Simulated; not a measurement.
Input and command of a calculation (plane waves; scalar-relativistic PAW potentials unless the input names others):

```yaml
crystal:
  lattice:
    - [3.6715093664, -2.2410687675, 0.0]
    - [3.6715093664, 2.2410687675, 0.0]
    - [0.0, 0.0, 9.6534869534]
  atoms:
    - { symbol: I, position: [0.8289227812, 0.1710772188, 0.1224043963] }
    - { symbol: I, position: [0.6710772188, 0.3289227812, 0.6224043963] }
    - { symbol: I, position: [0.1710772188, 0.8289227812, 0.8775956037] }
    - { symbol: I, position: [0.3289227812, 0.6710772188, 0.3775956037] }
basis:
  ecutwfc: 420
kpoints:
  mp_grid: { grid: [0, 8, 4] }
hamiltonian:
  xc: pbe
  dispersion: d3bj
scf:
  occupations: { method: gaussian, width: 0.02 }
  max_iter: 60
output:
  forces: true
  eigenvalues: true
  stress: true
```

```bash
dft run input.yaml --threads 1 --pin off --max-ram 2560MiB --backend cpu --events-out ev --progress --plain --runs-dir out
```

Task: What will the program do with this input?

Result: The program refuses it, because of a mesh with a zero (kpoints.mp_grid.grid: [8, 8, 4] → [0, 8, 4]). With the sound run's settings it is accepted.

Abridged log:
```
Error: invalid value for `kpoints.mp_grid.grid`: each dimension must be in 1..=255
```